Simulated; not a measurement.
# BN under changes of volume

One of the cells (5.969 Å³/atom); the others are scaled copies at fixed shape and fractional positions:

```
N B
1.0
     2.55394    0.00000    0.00000
    -1.27697    2.21178    0.00000
     0.00000    0.00000    4.22685
N B
2 2
Direct
  0.33333 0.66667 0.12528
  0.66667 0.33333 0.62528
  0.33333 0.66667 0.49972
  0.66667 0.33333 0.99972
```

Measurements of this composition are mostly on another form, of space group No. 194.

* Program: an electronic-structure code
* Functional: r2SCAN
* Potentials or basis: all-electron LAPW, scalar-relativistic
* Cutoff: 409 eV (chosen from the basis error)
* Basis error allowed: 0.002 eV/atom
* k mesh: 12 × 12 × 6
* Occupations: fermi-dirac, width 0.05 eV
* Spin: no spin polarisation

```csv
volume (Å³/atom),energy over the lowest point (meV/atom),pressure (GPa),gap on the mesh (eV),largest force (eV/Å)
5.611,17.72,21.2,5.65,0.025
5.730,5.50,11.8,5.68,0.008
5.850,0.00,3.2,5.71,0.009
5.969,?,?,?,?
6.088,6.81,-11.8,5.76,0.039
6.208,18.08,-18.3,5.78,0.053
6.327,33.94,-24.2,5.80,0.066
```

**Question.** What does the run at 5.969 Å³/atom give?

**Answer.** Energy over the lowest point 0.63 meV/atom; pressure -4.7 GPa; gap on the mesh 5.74 eV; largest force 0.025 eV/Å.

Worked out: A Birch-Murnaghan fit of order 3 (a polynomial in V^(-2/3)) to the other rows has its minimum at 5.90 Å³/atom with B0 = V·E''(V) = 391 GPa and B' = 3.7 at fixed shape and positions, which overstates the stiffness. It gives 0.62 meV/atom at 5.969 Å³/atom, against the run's 0.63, and -dE/dV = -4.7 GPa, against -4.7. A straight line through the other rows of the gap, of slope 1.25 eV per unit of ln V, gives 5.73 eV, against the run's 5.74.

Energies are extrapolated to zero smearing.

A mesh can miss the band edges.

Run times: 7 timed runs behind this (r2SCAN single point; inputs of 4 atoms) needed 13 to 14 s of wall time each (median 14 s), on 2 threads of Arm Neoverse V1. Launch command: `dft run input.yaml --threads 2 --pin off --max-ram 8192MiB --backend cpu --events-out ev --progress --plain --runs-dir out`. The hosts were shared, so the times are rough. The program was a development build.
